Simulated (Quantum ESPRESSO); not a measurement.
Input of a Quantum ESPRESSO 7.5 run:

The input pw.in:

```
&CONTROL
  calculation = 'scf'
  prefix = 'pwscf'
  outdir = './tmp'
  pseudo_dir = './pseudo'
  tprnfor = .true.
  tstress = .true.
  disk_io = 'low'
/
&SYSTEM
  ibrav = 0
  nat = 4
  ntyp = 2
  ecutwfc = 80
  nbnd = 38
  occupations = 'smearing'
  smearing = 'fd'
  degauss = 0.00367493
/
&ELECTRONS
  conv_thr = 8d-10
  electron_maxstep = 120
  mixing_beta = 0.5
/
ATOMIC_SPECIES
In   114.8180 In.upf
As    74.9216 As.upf
CELL_PARAMETERS angstrom
   4.3113997005    0.0000000000    0.0000000000
  -2.1556998503    3.7337816665    0.0000000000
   0.0000000000    0.0000000000    7.0887855800
ATOMIC_POSITIONS angstrom
In    -0.0000000002    2.4891877778    0.0041691984
In     2.1556998504    1.2445938887    3.5485619884
As    -0.0000000002    2.4891877778    2.6576697869
As     2.1556998504    1.2445938887    6.2020625769
K_POINTS automatic
7 7 4 0 0 0
```

The input pp_density.in:

```
&INPUTPP
  prefix = 'pwscf'
  outdir = './tmp'
  filplot = 'density.dat'
  plot_num = 0
/
&PLOT
  nfile = 1
  filepp(1) = 'density.dat'
  iflag = 3
  output_format = 6
  fileout = 'density.cube'
/
```

File pp_potential.in:

```
&INPUTPP
  prefix = 'pwscf'
  outdir = './tmp'
  filplot = 'potential.dat'
  plot_num = 11
/
&PLOT
  nfile = 1
  filepp(1) = 'potential.dat'
  iflag = 3
  output_format = 6
  fileout = 'potential.cube'
/
```

The input pp_elf.in:

```
&INPUTPP
  prefix = 'pwscf'
  outdir = './tmp'
  filplot = 'elf.dat'
  plot_num = 8
/
&PLOT
  nfile = 1
  filepp(1) = 'elf.dat'
  iflag = 3
  output_format = 6
  fileout = 'elf.cube'
/
```

Contents of bands.in:

```
&CONTROL
  calculation = 'bands'
  prefix = 'pwscf'
  outdir = './tmp'
  pseudo_dir = './pseudo'
  disk_io = 'low'
  verbosity = 'high'
/
&SYSTEM
  ibrav = 0
  nat = 4
  ntyp = 2
  ecutwfc = 80
  nbnd = 38
  occupations = 'smearing'
  smearing = 'fd'
  degauss = 0.00367493
/
&ELECTRONS
  conv_thr = 1d-08
  electron_maxstep = 120
  mixing_beta = 0.5
  diago_full_acc = .true.
/
ATOMIC_SPECIES
In   114.8180 In.upf
As    74.9216 As.upf
CELL_PARAMETERS angstrom
   4.3113997005    0.0000000000    0.0000000000
  -2.1556998503    3.7337816665    0.0000000000
   0.0000000000    0.0000000000    7.0887855800
ATOMIC_POSITIONS angstrom
In    -0.0000000002    2.4891877778    0.0041691984
In     2.1556998504    1.2445938887    3.5485619884
As    -0.0000000002    2.4891877778    2.6576697869
As     2.1556998504    1.2445938887    6.2020625769
K_POINTS crystal
60
 0.0000000000  0.0000000000  0.0000000000 1
 0.0625000000  0.0000000000  0.0000000000 1
 0.1250000000  0.0000000000  0.0000000000 1
 0.1875000000  0.0000000000  0.0000000000 1
 0.2500000000  0.0000000000  0.0000000000 1
 0.3125000000  0.0000000000  0.0000000000 1
 0.3750000000  0.0000000000  0.0000000000 1
 0.4375000000  0.0000000000  0.0000000000 1
 0.5000000000  0.0000000000  0.0000000000 1
 0.4583333333  0.0833333333  0.0000000000 1
 0.4166666667  0.1666666667  0.0000000000 1
 0.3750000000  0.2500000000  0.0000000000 1
 0.3333333333  0.3333333333  0.0000000000 1
 0.2962962963  0.2962962963  0.0000000000 1
 0.2592592593  0.2592592593  0.0000000000 1
 0.2222222222  0.2222222222  0.0000000000 1
 0.1851851852  0.1851851852  0.0000000000 1
 0.1481481481  0.1481481481  0.0000000000 1
 0.1111111111  0.1111111111  0.0000000000 1
 0.0740740741  0.0740740741  0.0000000000 1
 0.0370370370  0.0370370370  0.0000000000 1
 0.0000000000  0.0000000000  0.0000000000 1
 0.0000000000  0.0000000000  0.1250000000 1
 0.0000000000  0.0000000000  0.2500000000 1
 0.0000000000  0.0000000000  0.3750000000 1
 0.0000000000  0.0000000000  0.5000000000 1
 0.0625000000  0.0000000000  0.5000000000 1
 0.1250000000  0.0000000000  0.5000000000 1
 0.1875000000  0.0000000000  0.5000000000 1
 0.2500000000  0.0000000000  0.5000000000 1
 0.3125000000  0.0000000000  0.5000000000 1
 0.3750000000  0.0000000000  0.5000000000 1
 0.4375000000  0.0000000000  0.5000000000 1
 0.5000000000  0.0000000000  0.5000000000 1
 0.4666666667  0.0666666667  0.5000000000 1
 0.4333333333  0.1333333333  0.5000000000 1
 0.4000000000  0.2000000000  0.5000000000 1
 0.3666666667  0.2666666667  0.5000000000 1
 0.3333333333  0.3333333333  0.5000000000 1
 0.3030303030  0.3030303030  0.5000000000 1
 0.2727272727  0.2727272727  0.5000000000 1
 0.2424242424  0.2424242424  0.5000000000 1
 0.2121212121  0.2121212121  0.5000000000 1
 0.1818181818  0.1818181818  0.5000000000 1
 0.1515151515  0.1515151515  0.5000000000 1
 0.1212121212  0.1212121212  0.5000000000 1
 0.0909090909  0.0909090909  0.5000000000 1
 0.0606060606  0.0606060606  0.5000000000 1
 0.0303030303  0.0303030303  0.5000000000 1
 0.0000000000  0.0000000000  0.5000000000 1
 0.5000000000  0.0000000000  0.5000000000 1
 0.5000000000  0.0000000000  0.3750000000 1
 0.5000000000  0.0000000000  0.2500000000 1
 0.5000000000  0.0000000000  0.1250000000 1
 0.5000000000  0.0000000000  0.0000000000 1
 0.3333333333  0.3333333333  0.0000000000 1
 0.3333333333  0.3333333333  0.1250000000 1
 0.3333333333  0.3333333333  0.2500000000 1
 0.3333333333  0.3333333333  0.3750000000 1
 0.3333333333  0.3333333333  0.5000000000 1
```

Potentials or basis: PseudoDojo 0.4.1 SR LDA standard.

Run with:

```bash
$ OMP_NUM_THREADS=1 pw.x -in pw.in > pw.out
$ OMP_NUM_THREADS=1 pp.x -in pp_density.in > pp_density.out
$ OMP_NUM_THREADS=1 pp.x -in pp_potential.in > pp_potential.out
$ OMP_NUM_THREADS=1 pp.x -in pp_elf.in > pp_elf.out
$ OMP_NUM_THREADS=1 pw.x -in bands.in > bands.out
```

Problem. Estimate the pressure.

Solution. -2.5 GPa.

Problem. What does it give for the band gap on the k mesh?

Solution. None (metal or under the smearing width).

Levels at the corners of the path, in eV from the Fermi level:
| point | band 24 | band 25 | band 26 | band 27 | band 28 | band 29 | band 30 | band 31 | band 32 | band 33 |
| --- | --- | --- | --- | --- | --- | --- | --- | --- | --- | --- |
| Γ | -1.04 | -1.04 | -0.61 | -0.13 | -0.02 | -0.02 | 0.48 | 3.64 | 3.64 | 3.93 |
| M | -5.11 | -3.42 | -2.29 | -1.94 | -1.02 | 1.48 | 1.87 | 3.50 | 4.54 | 5.15 |
| K | -5.46 | -3.76 | -2.51 | -2.51 | -2.29 | 2.43 | 3.89 | 3.89 | 5.69 | 5.69 |
| Γ | -1.04 | -1.04 | -0.61 | -0.13 | -0.02 | -0.02 | 0.48 | 3.64 | 3.64 | 3.93 |
| A | -3.83 | -0.59 | -0.59 | -0.59 | -0.59 | 1.03 | 1.03 | 4.29 | 4.29 | 4.29 |
| L | -5.78 | -1.85 | -1.85 | -1.74 | -1.74 | 1.22 | 1.22 | 3.03 | 3.03 | 6.34 |
| H | -5.77 | -3.16 | -3.16 | -1.47 | -1.47 | 1.95 | 1.95 | 4.45 | 4.45 | 5.35 |
| A | -3.83 | -0.59 | -0.59 | -0.59 | -0.59 | 1.03 | 1.03 | 4.29 | 4.29 | 4.29 |
| L | -5.78 | -1.85 | -1.85 | -1.74 | -1.74 | 1.22 | 1.22 | 3.03 | 3.03 | 6.34 |
| M | -5.11 | -3.42 | -2.29 | -1.94 | -1.02 | 1.48 | 1.87 | 3.50 | 4.54 | 5.15 |
| K | -5.46 | -3.76 | -2.51 | -2.51 | -2.29 | 2.43 | 3.89 | 3.89 | 5.69 | 5.69 |
| H | -5.77 | -3.16 | -3.16 | -1.47 | -1.47 | 1.95 | 1.95 | 4.45 | 4.45 | 5.35 |

Caveat: spin-orbit coupling is left out, which moves the levels of the heavy elements; this crystal is a semiconductor, whose small gap the functional closes, so the metal is an error of the method.

The LDA band structure behind this (4 atoms in its input) needed 3.8 min of wall time on one thread of Intel Xeon 6975P-C (Granite Rapids). The host was shared, so the time is rough.
